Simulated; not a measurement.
CuO (Tenorite) under changes of volume

One of the cells (10.135 Å³/atom); the others are scaled copies at fixed shape and fractional positions:

```
Cu O
1.0
     2.34185   -1.71130    0.00000
     2.34185    1.71130    0.00000
    -0.85003    0.00000    5.05787
Cu O
2 2
Direct
  0.50000 0.00000 0.50000
  0.00000 0.50000 0.00000
  0.41840 0.58160 0.75000
  0.58160 0.41840 0.25000
```

```yaml
Program: an electronic-structure code
Functional: PBEsol
Potentials_or_basis: all-electron LAPW, scalar-relativistic
Cutoff: 406 eV (chosen from the basis error)
Basis_error_allowed: 0.002 eV/atom
k_mesh: 10 × 10 × 5
Occupations: fermi-dirac, width 0.05 eV
Spin: no spin polarisation
```

```csv
volume (Å³/atom),energy over the lowest point (meV/atom),pressure (GPa),largest force (eV/Å)
9.527,12.94,9.7,0.150
9.730,3.70,5.1,0.226
9.932,0.00,0.9,0.295
10.135,1.19,-2.7,0.358
10.338,6.82,-6.0,0.416
10.540,?,?,?
10.743,29.38,-11.5,0.518
```

Q: What does the run at 10.540 Å³/atom give?

A: Energy over the lowest point 16.35 meV/atom; pressure -8.9 GPa; largest force 0.470 eV/Å.

Worked out: A Birch-Murnaghan fit of order 3 (a polynomial in V^(-2/3)) to the other rows has its minimum at 9.98 Å³/atom with B0 = V·E''(V) = 186 GPa and B' = 4.6 at fixed shape and positions, which overstates the stiffness. It gives 16.32 meV/atom at 10.540 Å³/atom, against the run's 16.35, and -dE/dV = -9.0 GPa, against -8.9.

Energies are extrapolated to zero smearing.

Caveats: the run has no spin polarisation.

Run times: 7 timed runs behind this (PBEsol single point; inputs of 4 atoms) needed 43 to 49 s of wall time each (median 44 s), on 2 threads of Arm Neoverse V2. Launch command: `dft run input.yaml --threads 2 --pin off --max-ram 6144MiB --backend cpu --events-out ev --progress --plain --runs-dir out`. The hosts were shared, so the times are rough. The program was a development build.
